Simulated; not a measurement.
**Debugging a calculation of In$_{2}$GaAs$_{3}$**

The input below was meant for crystalline In$_{2}$GaAs$_{3}$, with PBEsol, plane waves and PAW.

```yaml
crystal:
  lattice:
    - [-2.140184, 2.140184, 9.060064]
    - [2.140184, -2.140184, 9.060064]
    - [2.140184, 2.140184, -9.060064]
  atoms:
    - { symbol: In, position: [0.336756, 0.336756, 0.0] }
    - { symbol: In, position: [0.663244, 0.663244, 0.0], spin: 2.0 }
    - { symbol: Ga, position: [0.0, 0.0, 0.0] }
    - { symbol: As, position: [0.25, 0.75, 0.5] }
    - { symbol: As, position: [0.575475, 0.075475, 0.5] }
    - { symbol: As, position: [0.924525, 0.424525, 0.5] }
basis:
  ecutwfc: 420
kpoints:
  mp_grid: { grid: [12, 12, 12] }
hamiltonian:
  xc: pbesol
scf:
  occupations: { method: gaussian, width: 0.1 }
output:
  forces: true
  stress: true
  eigenvalues: true
  populations: true
magnetization:
  spin_polarized: false
```

Command:

```bash
dft run input.yaml --threads 1 --pin off --max-ram 2560MiB --backend cpu --events-out ev --progress --plain --runs-dir out
```

Output, shortened:

```text
Error: inconsistent input (magnetization.spin_polarized): false but per-atom `spin:`, `per_species`, `initial_magnetization`, `magnetic_field`, or `spin_locking` is set
```

**Question.** What is the cause?
A. One k-point for a metal
B. A charge on a gapped cell under fixed occupations
C. A Hubbard U on a species that isn't in the cell
D. Starting moments without spin polarisation
E. No spin polarisation on a magnet

**Answer.** D. Moments need two spin channels. The cure is the moments removed, as this run is meant to be without spin (a magnetic crystal would need spin polarisation switched on instead).

The change to the input:

```diff
 crystal:
   atoms:
-    - { symbol: In, position: [0.663244, 0.663244, 0.0], spin: 2.0 }
+    - { symbol: In, position: [0.663244, 0.663244, 0.0] }
-magnetization:
-  spin_polarized: false
```

With the mended input the run converges and gives a pressure of -2.69 GPa, a largest force of 0.044 eV/Å.

The mended run took 5.7 min on 1 thread of Intel(R) Xeon(R) Processor @ 2.50GHz (Skylake/Cascade Lake), on a shared host, peak memory 1.1 GiB.

The bands only touch here, so at this level the crystal is a zero-gap semiconductor or semimetal, not an ordinary metal; spin–orbit coupling, left out, can open or move such a gap.